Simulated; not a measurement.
Debugging a projected density of states of InAs, space group Fm-3m (unnamed code's Python interface).

Run as a notebook:

```python
import warnings

import dft as az
import numpy as np

warnings.simplefilter("ignore", az.DeckWarning)

cell = (
    az.Lattice.fcc(5.754608)
    .space_group(225)
    .atom("In", (0.5, 0.0, 0.0))
    .atom("As", (0.0, 0.0, 0.0))
    .primitive()
)
```

```python
job = (
    cell.calculation()
    .functional("lda")
    .accuracy("medium")
    .kpoints(6, 6, 6, center="monkhorst-pack")
    .occupations(az.OccupationsMethod.FIXED)
    .eigensolver("davidson", mixed_precision=False)
    .scf(extra_bands=4)
    .density_of_states(projected=True, energy_step=0.1)
)
out = job.run(threads=1, pin="off")
rep = out.report
```

    RunWarning: iter 1: σ=0 fill of 14 bands saw a band overlap (occupied 9.8535 eV > unoccupied 7.8734 eV) — on an unconverged iterate often a transient of an unconverged empty band; one that stands at [...]
    RunWarning: the bands overlap at the fill by count (14 filled at each k-point of a channel): the highest filled level, 9.893625 eV at k-index 19, stands 2.0192 eV over the lowest empty one, 7.874410 [...]

```python
out.unlabelled_reasons
```

    ['no_forces', 'band_overlap_at_count']

```python
dos = out.density_of_states()
energy = np.asarray(dos.energies_ev) - dos.fermi_ev
curves = {}
for site in out.projected_density_of_states().sites:
    for shell in site.shells:
        weight = sum(np.sum(curve.g_bin_mean_per_ev, axis=0) for curve in shell.curves)
        name = f"{site.species} {shell.label}"
        curves[name] = curves.get(name, 0) + weight

step = energy[1] - energy[0]
windows = [(-6, -3), (-3, 0), (0, 6)]
print("states by shell in windows of E - E_F (eV):", windows)
for name, g in curves.items():
    print(f"{name:8s}", " ".join(f"{step * g[(energy >= a) & (energy < b)].sum():8.3f}" for a, b in windows))
filled = (energy < 0) & (energy > -6)
for name, g in curves.items():
    if g[filled].sum() * step > 0.5:
        print(f"centre of {name}: {np.average(energy[filled], weights=g[filled]):.2f} eV")
```

    states by shell in windows of E - E_F (eV): [(-6, -3), (-3, 0), (0, 6)]
    In 5S       0.688    0.206    0.645
    In 5P       0.365    0.816    2.602
    In 4D       0.010    0.021    0.009
    As 4S       0.178    0.073    0.293
    As 4P       1.037    2.415    1.323
    As 3D       0.000    0.000    0.002
    centre of In 5S: -4.27 eV
    centre of In 5P: -2.48 eV
    centre of As 4P: -2.45 eV

The session ran to its end, but the result can't be trusted. Why?

The fault: fixed occupations, though the bands overlap at this level of theory. Mended:

```diff
--- before
+++ after
@@
     .kpoints(6, 6, 6, center="monkhorst-pack")
-    .occupations(az.OccupationsMethod.FIXED)
+    .occupations("fermi_dirac", width=0.05)
     .eigensolver("davidson", mixed_precision=False)
```

The cells in order, each with its output:

(earlier cells as before)

**Cell 2**
```python
job = (
    cell.calculation()
    .functional("lda")
    .accuracy("medium")
    .kpoints(6, 6, 6, center="monkhorst-pack")
    .occupations("fermi_dirac", width=0.05)
    .eigensolver("davidson", mixed_precision=False)
    .scf(extra_bands=4)
    .density_of_states(projected=True, energy_step=0.1)
)
out = job.run(threads=1, pin="off")
rep = out.report
```

**Cell 3**
```python
out.unlabelled_reasons
```
Output:
```text
['no_forces']
```

**Cell 4**
```python
dos = out.density_of_states()
energy = np.asarray(dos.energies_ev) - dos.fermi_ev
curves = {}
for site in out.projected_density_of_states().sites:
    for shell in site.shells:
        weight = sum(np.sum(curve.g_bin_mean_per_ev, axis=0) for curve in shell.curves)
        name = f"{site.species} {shell.label}"
        curves[name] = curves.get(name, 0) + weight

step = energy[1] - energy[0]
windows = [(-6, -3), (-3, 0), (0, 6)]
print("states by shell in windows of E - E_F (eV):", windows)
for name, g in curves.items():
    print(f"{name:8s}", " ".join(f"{step * g[(energy >= a) & (energy < b)].sum():8.3f}" for a, b in windows))
filled = (energy < 0) & (energy > -6)
for name, g in curves.items():
    if g[filled].sum() * step > 0.5:
        print(f"centre of {name}: {np.average(energy[filled], weights=g[filled]):.2f} eV")
```
Output:
```text
states by shell in windows of E - E_F (eV): [(-6, -3), (-3, 0), (0, 6)]
In 5S       0.821    0.197    0.679
In 5P       0.286    0.843    2.344
In 4D       0.011    0.022    0.010
As 4S       0.175    0.077    0.286
As 4P       1.059    2.490    1.261
As 3D       0.000    0.000    0.001
centre of In 5S: -4.26 eV
centre of In 5P: -2.19 eV
centre of As 4P: -2.29 eV
```

The settings weren't tested for convergence. The mesh is modest for a metal, so energies can be off by several to tens of meV an atom and pressures by half a GPa or more; differences at equal mesh fare better. The mesh has less symmetry than the crystal, which the program warned of. This is a high-temperature or high-pressure form, not the ambient phase. This cell is a computed structure, which may not be the phase found in nature. Curves are summed over the cell's atoms. Only shells that the potentials hold have channels, so projections don't add up to the total, least of all where a shell is missing (p of most metals); heights and places of peaks move with the mesh. The computed bands are complete only to about 4.4 eV above the Fermi level; beyond that the density of states is undercounted. A band centre counts only the states inside the window taken. The script silences the warnings on its input, which a real study should read. It ran for 2.4 s on 1 thread of Arm Neoverse V1, on a shared host, peak memory 0.36 GiB.

(Lines on the test bed's own set-up are left out of the output.)
